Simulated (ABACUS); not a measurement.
# SmS (Fm-3m) in ABACUS: notebook

Runs on SmS. Level: PBE. Tasks: single point.

Program: ABACUS 3.10.1. These are calculated values, not measurements. Logs are shortened: lines on timing, memory, paths and dates and some standing lists are left out, and cuts for length are marked.

## Step 1: The crystal as given

It takes space group Fm-3m (No. 225, cubic). The conventional cell has a = 5.880 Å, b = 5.880 Å, c = 5.880 Å, α = 90.00°, β = 90.00°, γ = 90.00°. Sm (site symmetry m-3m) is surrounded by 6 S at 2.94 Å. S (site symmetry m-3m) has 6 Sm at 2.94 Å as nearest neighbours.

## Step 2: Single point, PBE, collinear spin, ferromagnetic start

INPUT

```
INPUT_PARAMETERS
suffix              SmS
calculation         scf
basis_type          pw
pseudo_dir          ./
symmetry            1
dft_functional      pbe
ecutwfc             57
pseudo_rcut         10
nspin               2
nbands              13
ks_solver           dav
smearing_method     fd
smearing_sigma      0.00367493
scf_thr             1e-08
scf_nmax            100
mixing_type         broyden
mixing_beta         0.4
cal_force           1
cal_stress          1
out_chg             1
out_pot             2
out_elf             1
```

STRU

```
ATOMIC_SPECIES
Sm 150.3600 Sm.upf
S 32.0600 S.upf

LATTICE_CONSTANT
1.8897261246

LATTICE_VECTORS
0.0000000000 2.9400000000 2.9400000000
2.9400000000 0.0000000000 2.9400000000
2.9400000000 2.9400000000 0.0000000000

ATOMIC_POSITIONS
Direct

Sm
0.0
1
0.5000000000 0.5000000000 0.5000000000 1 1 1 mag 0

S
0.0
1
0.0000000000 0.0000000000 0.0000000000 1 1 1 mag 0
```

KPT

```
K_POINTS
0
Gamma
8 8 8 0 0 0
```

Potentials or basis: PseudoDojo NC SR 0.4.1 PBE standard, lanthanides 3+ (f in core), plane waves.

Command:

```sh
> OMP_NUM_THREADS=1 mpirun -np 4 abacus > log
```

running log:

```text
ABACUS v3.10.1

               Atomic-orbital Based Ab-initio Computation at UStc

 ------------------------------------------------------------------------------------

 READING GENERAL INFORMATION
                           global_out_dir = OUT.SmS/
                           global_in_card = INPUT
                               pseudo_dir = ./
[... 8 lines left out ...]

 READING ATOM TYPE 1
                               atom label = Sm
                      L=0, number of zeta = 1
                      L=1, number of zeta = 1
                      L=2, number of zeta = 1
             number of atom for this type = 1
               magnetization of element 1 = 0

 READING ATOM TYPE 2
                               atom label = S
                      L=0, number of zeta = 1
                      L=1, number of zeta = 1
                      L=2, number of zeta = 1
             number of atom for this type = 1
               magnetization of element 2 = 0
          Autoset magnetism for this atom = 1
          Autoset magnetism for this atom = 1

                        TOTAL ATOM NUMBER = 2
DIRECT COORDINATES
    atom                   x                   y                   z     mag                  vx                  vy                  vz
taud_Sm1            0.5000000000        0.5000000000        0.5000000000  1.0000        0.0000000000        0.0000000000        0.0000000000
taud_S1            0.0000000000        0.0000000000        0.0000000000  1.0000        0.0000000000        0.0000000000        0.0000000000

                          Volume (Bohr^3) = 342.98
                             Volume (A^3) = 50.8243

 Lattice vectors: (Cartesian coordinate: in unit of a_0)
                   +0               +2.94               +2.94
                +2.94                  +0               +2.94
                +2.94               +2.94                  +0
 Reciprocal vectors: (Cartesian coordinate: in unit of 2 pi/a_0)
            -0.170068           +0.170068           +0.170068
            +0.170068           -0.170068           +0.170068
            +0.170068           +0.170068           -0.170068
 The esolver type has been set to : ksdft_pw

                PAO radial cut off (Bohr) = 10

 Read in pseudopotential file is Sm.upf
                     pseudopotential type = NC
          exchange-correlation functional = PBE
                 nonlocal core correction = 1
                        valence electrons = 11
                                     lmax = 3
                           number of zeta = 4
                     number of projectors = 7
                           L of projector = 0
                           L of projector = 0
                           L of projector = 1
                           L of projector = 1
                           L of projector = 2
                           L of projector = 2
                           L of projector = 3
                PAO radial cut off (Bohr) = 10

 Read in pseudopotential file is S.upf
                     pseudopotential type = NC
          exchange-correlation functional = PBE
                 nonlocal core correction = 1
                        valence electrons = 6
                                     lmax = 2
                           number of zeta = 2
                     number of projectors = 6
                           L of projector = 0
                           L of projector = 0
                           L of projector = 1
                           L of projector = 1
                           L of projector = 2
                           L of projector = 2
     initial pseudo atomic orbital number = 14
 The readin total magnetization is 2

 SETUP THE ELECTRONS NUMBER
            electron number of element Sm = 11
      total electron number of element Sm = 11
             electron number of element S = 6
       total electron number of element S = 6
            AUTOSET number of electrons:  = 17
                           occupied bands = 9
                                   NBANDS = 13
                                   NLOCAL = 18

%%%%%%%%%%%%%%%%%%%%%%%%%%%%%%%%%%%%%%%%%%%%%%%%%%%%%%%%%%%%%%%%%%%%%%%%%%%%%%%%%%%%%%%%%%%%%%%%%%%%%%%%%%
 Warning: the number of valence electrons in pseudopotential > 8 for Sm: [Xe] 4f6 6s2
 Pseudopotentials with additional electrons can yield (more) accurate outcomes, but may be less efficient.
 If you're confident that your chosen pseudopotential is appropriate, you can safely ignore this warning.
%%%%%%%%%%%%%%%%%%%%%%%%%%%%%%%%%%%%%%%%%%%%%%%%%%%%%%%%%%%%%%%%%%%%%%%%%%%%%%%%%%%%%%%%%%%%%%%%%%%%%%%%%%

 SETUP THE PLANE WAVE BASIS
 energy cutoff for charge/potential (unit:Ry) = 228
            fft grid for charge/potential = [ 40, 40, 40 ]
                        fft grid division = [ 1, 1, 1 ]
        big fft grid for charge/potential = [ 40, 40, 40 ]
                                     nbxx = 16000
                                     nrxx = 16000

 SETUP PLANE WAVES FOR CHARGE/POTENTIAL
                    number of plane waves = 19891
                         number of sticks = 955

 PARALLEL PW FOR CHARGE/POTENTIAL
     PROC   COLUMNS(POT)             PW
        1            239           4974
        2            239           4974
        3            238           4969
        4            239           4974
 --------------- sum -------------------
        4            955          19891
                            number of |g| = 239
                                  max |g| = 20.5933
                                  min |g| = 0.0867694

----------- Double Check Mixing Parameters Begin ------------
[... 28 lines left out ...]
                                  BRAVAIS = FACE CENTERED CUBIC
                       LATTICE CONSTANT A = 5.88
Original cell was already a primitive cell.
                        ROTATION MATRICES = 48
              PURE POINT GROUP OPERATIONS = 48
                   SPACE GROUP OPERATIONS = 48
                              POINT GROUP = O_h
               POINT GROUP IN SPACE GROUP = O_h

 SETUP K-POINTS
                                    nspin = 2
                   Input type of k points = Monkhorst-Pack(Gamma)
                                   nkstot = 512
                       right hand lattice = 1
(for reciprocal lattice: )
                             BRAVAIS TYPE = 2
                     BRAVAIS LATTICE NAME = 02. Cubic I (body-centered)
                                    ibrav = 2
                       right hand lattice = 1
(for k-lattice: )
                             BRAVAIS TYPE = 2
                     BRAVAIS LATTICE NAME = 02. Cubic I (body-centered)
                                    ibrav = 2
                       right hand lattice = 1
                        ROTATION MATRICES = 48
                               nkstot_ibz = 29
K-POINTS REDUCTION ACCORDING TO SYMMETRY
     IBZ    DIRECT_X    DIRECT_Y    DIRECT_Z  WEIGHT  ibz2bz
       1  0.00000000  0.00000000  0.00000000  0.0020       0
       2  0.12500000  0.12500000  0.12500000  0.0156       1
       3  0.25000000  0.25000000  0.25000000  0.0156       2
       4  0.37500000  0.37500000  0.37500000  0.0156       3
       5  0.50000000  0.50000000  0.50000000  0.0078       4
       6  0.12500000  0.12500000  0.00000000  0.0117       9
[... 21 lines left out ...]
      28 -0.12500000  0.50000000  0.37500000  0.0234     101
      29  0.50000000  0.25000000 -0.25000000  0.0117     166

                               nkstot now = 29
[... K-POINTS DIRECT COORDINATES: 29 rows ...]

           k-point number in this process = 29
       minimum distributed K point number = 29
[... stars of the k points ...]
                             nks(nspin=2) = 58
                          nkstot(nspin=2) = 58

[... K-POINTS CARTESIAN COORDINATES: 58 rows ...]

[... K-POINTS DIRECT COORDINATES: 58 rows ...]

 SETUP PLANE WAVES FOR WAVE FUNCTIONS
     energy cutoff for wavefunc (unit:Ry) = 57
              fft grid for wave functions = [ 40, 40, 40 ]
                    number of plane waves = 3383
                         number of sticks = 301

 PARALLEL PW FOR WAVE FUNCTIONS
     PROC   COLUMNS(POT)             PW
        1             75            846
        2             75            846
        3             75            846
        4             76            845
 --------------- sum -------------------
        4            301           3383

 SETUP NONLOCAL PSEUDOPOTENTIALS IN PLANE WAVE BASIS
 Sm non-local projectors:
 projector 1 L=0
 projector 2 L=0
 projector 3 L=1
 projector 4 L=1
 projector 5 L=2
 projector 6 L=2
 projector 7 L=3
 S non-local projectors:
 projector 1 L=0
 projector 2 L=0
 projector 3 L=1
 projector 4 L=1
 projector 5 L=2
 projector 6 L=2
      TOTAL NUMBER OF NONLOCAL PROJECTORS = 43

 Init Non-Local PseudoPotential table :
 Init Non-Local-Pseudopotential done.

                                     npwx = 629

 Make real space PAO into reciprocal space.
       max mesh points in Pseudopotential = 1001
     dq(describe PAO in reciprocal space) = 0.01
                                    max q = 910

 number of pseudo atomic orbitals for Sm is 4
WARNING: norm of atomic wavefunction # 3 of atomic type Sm is 0.999573, renormalized
WARNING: norm of atomic wavefunction # 4 of atomic type Sm is 0.99888, renormalized

 number of pseudo atomic orbitals for S is 2
WARNING: norm of atomic wavefunction # 2 of atomic type S is 0.999996, renormalized

 -------------------------------------------
 SELF-CONSISTENT
 -------------------------------------------
                                 init_chg = atomic

 PW ALGORITHM --------------- ION=   1  ELEC=   1--------------------------------
 Notice: Threshold on eigenvalues was too large.
 hsover_error=0.17 > DRHO=0.0670554
 Origin diag ethr = 0.01
 New diag ethr = 0.000394444
          total magnetism (Bohr mag/cell) = 0.284892
       absolute magnetism (Bohr mag/cell) = 0.287001
                        nelec for spin up = 8.64245
                      nelec for spin down = 8.35755

 Density error is 0.0679071188538
                          Error Threshold = 0.000394443772782
----------------------------------------------------------
     Energy           Rydberg                 eV
----------------------------------------------------------
 E_KohnSham     -102.4763038735      -1394.2616426585
 E_Harris       -102.4905713203      -1394.4557612316
 E_Fermi        0.7917117329         10.7717907415
----------------------------------------------------------
[... 119 lines left out ...]
 Density error is 5.74447278155e-09
                          Error Threshold = 1.82741694529e-10
----------------------------------------------------------
     Energy           Rydberg                 eV
----------------------------------------------------------
 E_KohnSham     -102.4927668810      -1394.4856333673
 E_KS(sigma->0) -102.4923850916      -1394.4804388560
 E_Harris       -102.4928783412      -1394.4871498609
 E_band         -6.4448783053        -87.6870678691
 E_one_elec     -10.2528381706       -139.4970197922
 E_Hartree      11.8222029272        160.8493227225
 E_xc           -26.3345875398       -358.3004450215
 E_Ewald        -77.7267805190       -1057.5271022535
 E_entropy(-TS) -0.0007635788        -0.0103890226
 E_descf        0.0000000000         0.0000000000
 E_exx          0.0000000000         0.0000000000
 E_Fermi        0.7954435027         10.8225640737
----------------------------------------------------------

 charge density convergence is achieved
 final etot is -1394.4856334 eV
 EFERMI = 10.822564074 eV
The vacuum level is 6.8794426505 eV

 STATE ENERGY(eV) AND OCCUPATIONS    NSPIN == 2
SPIN UP :
 1/29 kpoint (Cartesian) = 0.0000 0.0000 0.0000 (606 pws)
       1       -31.4960     0.00195312
       2       -10.7731     0.00195312
       3       -10.7731     0.00195312
       4       -10.7731     0.00195312
       5       -3.56524     0.00195312
       6        7.50426     0.00195312
       7        7.50426     0.00195312
       8        10.6855     0.00183482
       9        10.6855     0.00183482
      10        10.6855     0.00183482
      11        11.1406    3.37034e-06
      12        11.4440    7.81964e-09
      13        11.4440    7.81964e-09
[... 61 lines left out ...]
 6/29 kpoint (Cartesian) = 0.0000 0.0000 0.042517 (628 pws)
       1       -31.4927      0.0117188
       2       -10.8263      0.0117188
       3       -10.7882      0.0117188
       4       -10.7882      0.0117188
       5       -3.40986      0.0117188
       6        6.43879      0.0117188
       7        7.31578      0.0117188
       8        7.31578      0.0117188
       9        10.3094      0.0117183
      10        11.3417    3.62646e-07
      11        11.3417    3.62646e-07
      12        11.4670    2.95784e-08
      13        11.5821    2.96351e-09

[... levels at 52 further k points ...]

------------------------------------------------------------------------------------------
 TOTAL-FORCE (eV/Angstrom)
------------------------------------------------------------------------------------------
                       Sm1         0.0000000000         0.0000000000         0.0000000000
                        S1         0.0000000000         0.0000000000         0.0000000000
------------------------------------------------------------------------------------------

----------------------------------------------------------------
 TOTAL-STRESS (KBAR)
----------------------------------------------------------------
       -82.4963609052        -0.0000000000         0.0000000000
        -0.0000000000       -82.4963609052         0.0000000000
        -0.0000000000         0.0000000000       -82.4963609052
----------------------------------------------------------------
 TOTAL-PRESSURE: -82.496361 KBAR

 --------------------------------------------
 !FINAL_ETOT_IS -1394.4856333673160407 eV
 --------------------------------------------
```

Wall time 18 s (4 MPI ranks of Intel Xeon at 2.80GHz (Skylake/Cascade Lake), shared host); peak memory 0.28 GiB.

Results:

```
Free energy            : -1394.4856 eV
Band gap on the k mesh : none (metal or under the smearing width)
Net moment             : 0.00 μB per cell
Absolute moment        : 0.00 μB per cell
```

Caveat: the magnetic or orbital state may not be the lowest; all typed moments are zero, and the program then starts from 1 μB on every atom; spin-orbit coupling is left out, which moves the levels of the heavy elements; the 4f electrons are frozen in the core as for a trivalent ion, so they carry no moment and show no levels.

## Step 3: Single point, PBE, collinear spin, ferromagnetic start (atoms moved at random, drawn with an rms of 0.05 Å)

INPUT is that of step 2.

Changes to STRU since step 2:

```diff
@@ -18,3 +18,3 @@
 1
-0.5000000000 0.5000000000 0.5000000000 1 1 1 mag 0
+0.4965600000 0.5063090000 0.5020910000 1 1 1 mag 0
 
@@ -23,2 +23,2 @@
 1
-0.0000000000 0.0000000000 0.0000000000 1 1 1 mag 0
+-0.0127500000 0.0020880000 0.0045890000 1 1 1 mag 0
```

KPT is that of step 2.

Potentials or basis: PseudoDojo NC SR 0.4.1 PBE standard, lanthanides 3+ (f in core), plane waves.

Command:

```sh
> OMP_NUM_THREADS=1 mpirun -np 4 abacus > log
```

Run time: 2.5 min. Hardware: 4 MPI ranks of Intel Xeon at 2.80GHz (Skylake/Cascade Lake), shared host; peak memory 0.56 GiB.

It converged, with:

```
Free energy            : -1394.4946 eV
Largest force          : 0.178 eV/Å
Band gap on the k mesh : none (metal or under the smearing width)
Net moment             : 0.00 μB per cell
Absolute moment        : 0.00 μB per cell
```

Forces on the atoms (eV/Å):
```
Sm  -0.020 -0.079 -0.158
S    0.020  0.079  0.158
```

Caveat: the magnetic or orbital state may not be the lowest; all typed moments are zero, and the program then starts from 1 μB on every atom; there are fewer bands than atomic start orbitals, so a level may be missed at k points of high symmetry; spin-orbit coupling is left out, which moves the levels of the heavy elements; the 4f electrons are frozen in the core as for a trivalent ion, so they carry no moment and show no levels. The state reached can hang on the start; a lower one may exist.
